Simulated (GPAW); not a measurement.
Input of a GPAW 26.7.0 run:

File run.py:

```python
from ase.filters import FrechetCellFilter
from ase.io import read, write
from ase.optimize import BFGS
from gpaw import GPAW, PW, setup_paths

setup_paths.insert(0, '.')

atoms = read('AlN.cif')

calc = GPAW(mode=PW(800),
            xc='AM05',
            kpts={'size': (7, 7, 4), 'gamma': True},
            occupations={'name': 'fermi-dirac', 'width': 0.05},
            nbands=18,
            convergence={'density': 1e-06, 'energy': 1e-06, 'eigenstates': 1e-10},
            maxiter=150,
            txt='gpaw.txt')
atoms.calc = calc
opt = BFGS(FrechetCellFilter(atoms), trajectory='relax.traj', logfile='-')
done = opt.run(fmax=0.02, steps=60)
calc.write('gs.gpw')
write('result.traj', atoms)
print('Converged:', done)
print('Cell:', atoms.cell.cellpar().round(4))
print('Volume:', round(atoms.get_volume(), 4))
print(atoms.get_scaled_positions().round(5))
```

File AlN.cif:

```cif
data_AlN
_cell_length_a 3.11300000
_cell_length_b 3.11300000
_cell_length_c 4.98100000
_cell_angle_alpha 90.00000000
_cell_angle_beta 90.00000000
_cell_angle_gamma 120.00000000
_space_group_name_H-M_alt 'P1'
_space_group_name_Hall 'P 1'
_space_group_IT_number 1
loop_
_space_group_symop_operation_xyz
'x,y,z'
loop_
_atom_site_label
_atom_site_type_symbol
_atom_site_symmetry_multiplicity
_atom_site_Wyckoff_symbol
_atom_site_fract_x
_atom_site_fract_y
_atom_site_fract_z
_atom_site_occupancy
Al1 Al 1 a 0.6666666667 0.3333333333 0.5000000000 1
Al2 Al 1 a 0.3333333333 0.6666666667 0.0000000000 1
N1 N 1 a 0.6666666667 0.3333333333 0.8800000000 1
N2 N 1 a 0.3333333333 0.6666666667 0.3800000000 1
```

Potentials or basis: PAW data sets generated in the run's folder for this functional, pw.

Run with:

```sh
$ gpaw-setup -f AM05 Al N
$ OMP_NUM_THREADS=1 python run.py
```

Problem. Estimate the space group after relaxing (to 0.05 Å).

Solution. P6_3mc (No. 186).

Problem. Estimate the relaxed volume.

Solution. 10.51 Å³/atom.

Problem. Estimate the band gap on the k mesh.

Solution. 4.13 eV, direct.

Stress tensor (GPa, compression positive):
```
 0.15  0.00  0.00
 0.00  0.15  0.00
 0.00  0.00 -0.15
```

Caveat: the real-space grid changes only in steps as the cell moves. AM05 gaps usually lie below the measured ones, often by a third to a half.

The AM05 cell relaxation behind this (4 atoms in its input) took 1.9 min (wall time) on one thread of Arm Neoverse V1. The host was shared, so the time is rough.
